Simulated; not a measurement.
Crystal: GeSe.

```
CELL_PARAMETERS angstrom
10.79000 0.00000 0.00000
0.00000 3.82000 0.00000
0.00000 0.00000 4.38000
ATOMIC_POSITIONS crystal
Se 0.14800 0.25000 0.50300
Se 0.64800 0.25000 0.99700
Se 0.35200 0.75000 0.00300
Se 0.85200 0.75000 0.49700
Ge 0.87900 0.25000 0.10600
Ge 0.37900 0.25000 0.39400
Ge 0.62100 0.75000 0.60600
Ge 0.12100 0.75000 0.89400
```

Base run:

```yaml
Program: an electronic-structure code
Functional: BLYP
Potentials_or_basis: built-in PAW
Cutoff: "420 eV (not typed: the program's choice for these potentials)"
k_mesh: 3 × 7 × 6
Occupations: fermi-dirac, width 0.05 eV
Spin: no spin polarisation
```

Its results: band gap on the k mesh 0.75 eV, indirect (least direct gap 0.84 eV); pressure 8.0 GPa; largest force 0.309 eV/Å.

**Question.** The run is repeated on the same cell with these changes: functional from BLYP to PBEsol. What comes out?

**Answer.** Band gap on the k mesh 0.58 eV, indirect (least direct gap 0.68 eV); pressure -0.1 GPa; largest force 0.200 eV/Å.

PBEsol binds more tightly than BLYP, so the same cell stands under less pressure.

Caveats: the PAW data sets come from PBE, with cores solved anew for the run's functional, which leaves a small shift of forces and pressure.

Wall-clock times with 8 atoms in the input: BLYP band structure, 52 s; PBEsol band structure, 70 s. They ran on 2 threads of Arm Neoverse V1. Launch command: `dft run input.yaml --threads 2 --pin off --max-ram 5120MiB --backend cpu --events-out ev --progress --plain --runs-dir out`. This isn't a like-for-like benchmark. The hosts were shared, so the times are rough. The program was a development build.
